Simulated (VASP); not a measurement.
# Settings for BeS: relaxation of the atoms

BeS, P1 (no. 1), 8 atoms in the cell. PBE, relaxation of the atoms; PAW potentials S, Be (PBE set). VASP 6.6.1.

Wanted: energy within 1 meV/atom; two shortest distances of each atom within 0.01 Å.

POSCAR:
```
BeS
1.0
    4.8500000000      0.0000000000      0.0000000000
    0.0000000000      4.8500000000      0.0000000000
    0.0000000000      0.0000000000      4.8500000000
S Be
4 4
Direct
    0.7592140000      0.7559330000      0.7512770000
    0.2356620000      0.2571290000      0.7529330000
    0.2466070000      0.7524980000      0.2517650000
    0.7584790000      0.2446020000      0.2543660000
   -0.0062430000     -0.0081310000     -0.0103300000
    0.5128320000      0.4947640000     -0.0076210000
    0.4931080000     -0.0094780000      0.4966730000
    0.0003400000      0.5126820000      0.5109380000
```

The series start from Force threshold EDIFFG (eV/Å): -0.02; Electronic threshold EDIFF (eV): 1e-6; Relaxation method: conjugate gradient, POTIM 0.5; Mixing and least electronic steps: default. Each series keeps the choices made before it, and each single choice may use up half of a tolerance.

## Force threshold EDIFFG (eV/Å)

| Force threshold EDIFFG (eV/Å) | Energy less reference (meV/atom) | Two shortest distances of each atom, largest deviation (Å) | SCF iterations | Time (s) |
|---|---|---|---|---|
| -0.1 | 0.3 | 0.006 | 49 | 11 |
| -0.05 | 0.0 | 0.001 | 61 | 13 |
| -0.03 | 0.0 | 0.001 | 61 | 13 |
| -0.02 | 0.0 | 0.001 | 61 | 15 |
| -0.01 | 0.0 | 0.000 | 66 | 15 |
| -0.005 | 0.0 | 0.000 | 66 | 15 |
| -0.002 (reference) | 0.0 | 0.000 | 70 | 16 |

Chosen: -0.05, the loosest value from which every tighter one stays within half of the tolerance.

The chosen run and the next tighter one took the same steps, so the threshold itself isn't tested here.

## Electronic threshold EDIFF (eV)

| Electronic threshold EDIFF (eV) | Energy less reference (meV/atom) | Two shortest distances of each atom, largest deviation (Å) | SCF iterations | Time (s) |
|---|---|---|---|---|
| 0.001 | 0.0 | 0.000 | 31 | 8.5 |
| 0.0001 | 0.0 | 0.000 | 36 | 9.0 |
| 1e-5 | 0.0 | 0.000 | 48 | 12 |
| 1e-6 | 0.0 | 0.000 | 61 | 13 |
| 1e-7 (reference) | 0.0 | 0.000 | 69 | 15 |

Chosen: 0.001.

## Relaxation method

| Relaxation method | Energy less reference (meV/atom) | Two shortest distances of each atom, largest deviation (Å) | SCF iterations | Time (s) |
|---|---|---|---|---|
| conjugate gradient, POTIM 0.5 | 0.0 | 0.000 | 31 | 8.5 |
| conjugate gradient, POTIM 0.2 | 0.0 | 0.000 | 38 | 11 |
| conjugate gradient, POTIM 1.0 | 0.0 | 0.000 | 36 | 10 |
| quasi-Newton, POTIM 0.5 | 0.0 | 0.001 | 24 | 7.0 |
| quasi-Newton, POTIM 0.3, 10 steps kept | 0.1 | 0.002 | 24 | 7.0 |
| quasi-Newton, POTIM 0.5, at least 5 electronic steps | 0.0 | 0.000 | 34 | 8.0 |
| damped dynamics, POTIM 0.2, SMASS 0.4 | 0.0 | 0.002 | 47 | 14 |
| damped dynamics, POTIM 0.4, SMASS 0.8 | 0.0 | 0.001 | 31 | 8.9 |
| velocity quench, POTIM 0.1 | 0.1 | 0.002 | 26 | 7.3 |

Chosen: quasi-Newton, POTIM 0.5; it saves 1.5 s of 8.5.

## Mixing and least electronic steps

| Mixing and least electronic steps | Energy less reference (meV/atom) | Two shortest distances of each atom, largest deviation (Å) | SCF iterations | Time (s) |
|---|---|---|---|---|
| default | 0.0 | 0.000 | 24 | 7.0 |
| MAXMIX 40 | 0.0 | 0.001 | 23 | 6.4 |
| NELMIN 4 | 0.0 | 0.001 | 30 | 7.4 |
| NELMIN 4, MAXMIX 40 | 0.0 | 0.001 | 30 | 7.4 |
| ALGO Fast | 0.1 | 0.002 | 24 | 6.1 |

Chosen: default; no other choice that stays within half of the tolerance saves 30 % of the time.

## All choices together

| Input | Energy less reference (meV/atom) | Two shortest distances of each atom, largest deviation (Å) | Time (s) |
|---|---|---|---|
| program defaults (naive) | 0.0 | 0.001 | 10 |
| chosen settings | 0.0 | 0.001 | 7.0 |
| reference settings throughout | 0.0 | 0.000 | 18 |

The tolerance is met.

## The input

INCAR:
```
PREC = Normal
ENCUT = 300
EDIFF = 0.001
ISMEAR = 0
SIGMA = 0.05
LREAL = False
LASPH = True
NELM = 100
ALGO = Normal
LWAVE = False
LCHARG = False
IBRION = 1
NSW = 150
ISIF = 2
EDIFFG = -0.05
POTIM = 0.5
KPAR = 4
```

KPOINTS:
```
k-points
0
Gamma
  4 4 4
```

Commands:
```
cat potpaw_PBE.64/S/POTCAR potpaw_PBE.64/Be/POTCAR > POTCAR
mpirun -np 4 vasp_std > vasp.out
```

The naive input happens to agree within the tolerance here, in 10 s.

Limits: the start was distorted on purpose (atoms moved at random), so the space group given is the start's and not the crystal's.

The chosen input took VASP 6.6.1 7.0 s on 4 cores (Intel Xeon 6975P-C (Granite Rapids)), a shared host.

## An input that fails: ionic step far too long

VASP's message: internal error in: us.F  at line: 1398 internal ERROR SETYLM_AUG: 45 0 -237993920 0 44 0 -1 If you are not a developer, you should not encounter this problem. Please submit a bug report.

Changes against the starting input:
```
- NELM = 100
- IBRION = 2
- NSW = 150
- POTIM = 0.5
+ NELM = 60
+ IBRION = 3
+ NSW = 30
+ POTIM = 5.0
+ SMASS = 0.4
```
